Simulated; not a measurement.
FeF2: from the end of a run back to its start

We look at FeF2: an experimental structure (space group P4_2/mnm), with 6 atoms per cell. Source: COD entry 9007536; the sample's temperature and pressure aren't taken into account, and it need not be the stable phase.

```
Fe F
1.0
     4.69450    0.00000    0.00000
     0.00000    4.69450    0.00000
     0.00000    0.00000    3.30970
Fe F
2 4
Direct
  0.00000 0.00000 0.00000
  0.50000 0.50000 0.50000
  0.30100 0.30100 0.00000
  0.19900 0.80100 0.50000
  0.69900 0.69900 0.00000
  0.80100 0.19900 0.50000
```

Atoms are numbered from 1 in the order listed.

Method: DFT, r2SCAN, PAW, plane waves, scalar-relativistic in a development build ahead of 0.2.0.

* Plane-wave cutoff: 500 eV
* k-point mesh: 4×4×6 (Γ-centred)
* Occupations: Fermi–Dirac smearing, 0.05 eV
* Valence electrons: 60

Site moments are integrals over atomic spheres and don't add up to the total.

A semilocal functional without U tends to delocalise d and f electrons, and can give a metal where the real compound is an insulator. Gaps of semilocal functionals run low against measured ones.

Plain SCF: the run stops at the first self-consistent solution. The default search lets the program follow hints of a lower state (another filling of open shells, a soft direction), where it sees any. With a search on, the program may also reshape the start on open shells. Ends within 0.2 meV/atom and 0.1 μB count as one state.

One run gave this history:

```tsv
iteration	Harris–Foulkes energy + 12236 (eV)	largest residual (eV)	M (μB)	absolute moment (μB)
1	0.6736	3.08e+02	0.00	2.19
2	23.0703	7.85e+00	0.00	7.75
3	23.8038	2.66e+00	0.00	7.67
4	23.4760	1.12e+00	0.00	7.63
5	22.8158	2.81e-01	0.00	7.62
6	22.6217	7.89e-02	0.00	7.65
7	22.5886	2.99e-02	0.00	7.65
8	22.5884	6.40e-03	0.00	7.66
10	22.5824	2.89e-04	0.00	7.65
11	22.5827	1.09e-04	0.00	7.65
12	22.5826	3.42e-05	0.00	7.66
13	22.5826	1.48e-05	0.00	7.66
15	22.5826	1.56e-07	0.00	7.66
16	22.5826	1.34e-07	0.00	7.66
17	22.5826	8.82e-09	0.00	7.66
```

It ended antiferromagnetic, site moments Fe1 3.41, Fe2 -3.41 μB, total 0.00 μB per cell, a gap of 1.24 eV on the k-mesh.

Task: These set-ups ended in different states. Which one gave the run above?
A. a moment on one site alone, plain SCF [Fe1 4.00 μB]
B. opposed moments +-, plain SCF [Fe1 4.00, Fe2 -4.00 μB]
C. no spin polarisation
D. parallel moments, default search for lower states [Fe1 4.00, Fe2 4.00 μB]

Result: B. The others ended as follows, with energies against this run: “a moment on one site alone, plain SCF” magnetic with very unequal moments on like atoms, +344 meV/atom; “parallel moments, default search for lower states” ferromagnetic, +11.0 meV/atom; “no spin polarisation” non-magnetic (no spin polarisation), +684 meV/atom.

Cost: 4 timed runs behind this (inputs of 6 atoms) needed 4.1 to 39 s of wall time each, on 2 threads of Intel Xeon 6975P-C (Granite Rapids). Launch command: `dft run input.yaml --threads 2 --pin off --max-ram 5120MiB --backend cpu --events-out ev --progress --plain --runs-dir out`. The hosts were shared with other jobs, which can slow a run.
